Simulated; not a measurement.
Runs of the program on Bi2Se3 (Paraguanajuatite). The structure is trigonal, space group R-3m (No. 166). Conventional cell: a = 4.143 Å, b = 4.143 Å, c = 28.636 Å, α = 90.00°, β = 90.00°, γ = 120.00°. Bi (site symmetry 3m) is surrounded by 6 Se at 2.85 to 3.07 Å. Around Se (site symmetry 3m) lie 3 Bi at 2.85 Å. Around Se (site symmetry -3m) lie 6 Bi at 3.07 Å.

| level | cutoff (eV) | gap on the mesh (eV) | pressure (GPa) | relaxed volume (Å³/atom) |
| --- | --- | --- | --- | --- |
| RPBE | 420 | 0.91 | 0.0 | (a) |
| exchange-only PBE | 420 | 0.73 | 0.0 | (b) |
| LDA | 420 | - | 0.0 | 27.13 |
| r2SCAN+D3(BJ) | 500 | 0.63 | 0.0 | 29.01 |

Alike in all rows: task relaxation of cell and atoms; potentials or basis built-in PAW; no spin polarisation; cell relaxed; k mesh 8 × 8 × 8; smearing fermi-dirac 0.05 eV.

**Question.** Fill in the values left out.

**Answer.** (a) 37.20; (b) 42.31.

Caveats: the plane-wave basis is chosen anew once the cell has moved, so the energies of steps on either side of that aren't comparable; the PAW data sets come from PBE, with cores solved anew for the run's functional, which leaves a small shift of forces and pressure; spin-orbit coupling is left out, which as a rule narrows the gap of such compounds by several tenths of an eV (some runs); the volume moved by over 15 % (some runs); the volume moved by +31 % from the deposited cell, more than functionals usually miss (some runs); the volume moved by +49 % from the deposited cell, more than functionals usually miss (some runs); spin-orbit coupling is left out, which moves the levels of the heavy elements (some runs).

A k mesh can miss the band edges, and the runs leave out spin-orbit coupling on Bi, Se.

Runs at the PBE level aren't shown here.

Timing: 4 timed runs behind this (inputs of 5 atoms) took 74 s to 3.4 min of wall time each, on 2 threads of Arm Neoverse V1. Among them: LDA cell relaxation, 74 s; r2SCAN+D3(BJ) cell relaxation, 2.1 min; RPBE cell relaxation, 3.2 min. Launch command: `dft run input.yaml --threads 2 --pin off --max-ram 5120MiB --backend cpu --events-out ev --progress --plain --runs-dir out`. Each time covers all that its run computed. The hosts were shared, so the times are rough. The program was a development build.
